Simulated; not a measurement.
Theory: DFT PBE, scalar-relativistic, plane waves, PAW. All cells share a 420 eV cutoff and Γ-centred k meshes spaced at most about 0.3 Å⁻¹ (about 0.25 or finer for metals, 2π included). No spin polarisation.

Temperature and zero-point effects are left out.

Two forms of Na3Sb were relaxed alike.

A.

```cif
data_structure
_symmetry_space_group_name_H-M 'P6_3/mmc'
_symmetry_Int_Tables_number 194
_cell_length_a 5.3695
_cell_length_b 5.3695
_cell_length_c 9.5530
_cell_angle_alpha 90.000
_cell_angle_beta 90.000
_cell_angle_gamma 120.000
_cell_volume 238.53
loop_
_atom_site_label
_atom_site_type_symbol
_atom_site_symmetry_multiplicity
_atom_site_Wyckoff_symbol
_atom_site_fract_x
_atom_site_fract_y
_atom_site_fract_z
_atom_site_occupancy
Na1 Na 2 b 0.00000 0.00000 0.25000 1
Na2 Na 4 f 0.33333 0.66667 0.58239 1
Sb1 Sb 2 c 0.33333 0.66667 0.25000 1
```

B.

```cif
data_structure
_symmetry_space_group_name_H-M 'Pm-3m'
_symmetry_Int_Tables_number 221
_cell_length_a 4.8339
_cell_length_b 4.8339
_cell_length_c 4.8339
_cell_angle_alpha 90.000
_cell_angle_beta 90.000
_cell_angle_gamma 90.000
_cell_volume 112.95
loop_
_atom_site_label
_atom_site_type_symbol
_atom_site_symmetry_multiplicity
_atom_site_Wyckoff_symbol
_atom_site_fract_x
_atom_site_fract_y
_atom_site_fract_z
_atom_site_occupancy
Na1 Na 3 c 0.00000 0.50000 0.50000 1
Sb1 Sb 1 a 0.00000 0.00000 0.00000 1
```

Question: Which would you expect to be lower, and how large is the difference?

Answer: A is lower, by 175 meV/atom. A has the Na3As type, space group P6_3/mmc (No. 194), 29.8 Å³/atom and a gap of 0.39 eV on its mesh; B has the Cu3Au (L1_2) type, space group Pm-3m (No. 221), 28.2 Å³/atom and no gap. Counting Na atoms around Sb (those within 1.25 times the shortest such distance or 1.15 times the sum of covalent radii; a plus sign parts nearer from farther groups), A has Sb 5+6 and B has Sb 12. The lower one is the more open, so pressure narrows the difference. Origin: A, reached from a cell as deposited in COD, among other starts; B, invented.

These runs have no spin–orbit coupling, which can matter for Sb. Kohn–Sham gaps at this level usually fall short of measured ones. The missing spin–orbit coupling can work the other way here. Cells relaxed within their symmetry can be saddle points.
